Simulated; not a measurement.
Runs of the program on MnRh. The structure is cubic, space group Pm-3m (No. 221). The conventional cell has a = 3.044 Å, b = 3.044 Å, c = 3.044 Å, α = 90.00°, β = 90.00°, γ = 90.00°. Rh (site symmetry m-3m) has 8 Mn at 2.64 Å as nearest neighbours. Mn (site symmetry m-3m) has 8 Rh at 2.64 Å as nearest neighbours.

| spin | fixed moment (μB) | pressure (GPa) | moment (μB) |
| --- | --- | --- | --- |
| collinear, ferromagnetic start | 4.6 | 2.0 | 4.60 |
| collinear, program default start | 0.0 | -19.2 | 0.00 |
| collinear, ferromagnetic start | 3.4 | (a) | 3.40 |
| collinear, ferromagnetic start | 1.1 | (b) | 1.10 |
| collinear, ferromagnetic start | 5.8 | 16.1 | 5.80 |

Alike in all rows: task single point; level PBE; potentials or basis built-in PAW; cell as given; k mesh 7 × 7 × 7; cutoff (eV) 420; smearing fermi-dirac 0.05 eV.

Question: Estimate the missing entries.

Answer: (a) -5.2; (b) -14.2.

Caveats: the total moment is fixed, so each spin has its own Fermi level; the thresholds are loose for stress; the starting moments weren't kept (some runs).

Run times: 5 timed runs behind this (PBE single point; inputs of 2 atoms) needed 0.97 to 2.1 s of wall time each (median 1.4 s), on 2 threads of Arm Neoverse V1. The hosts were shared, so the times are rough. The program was a development build.
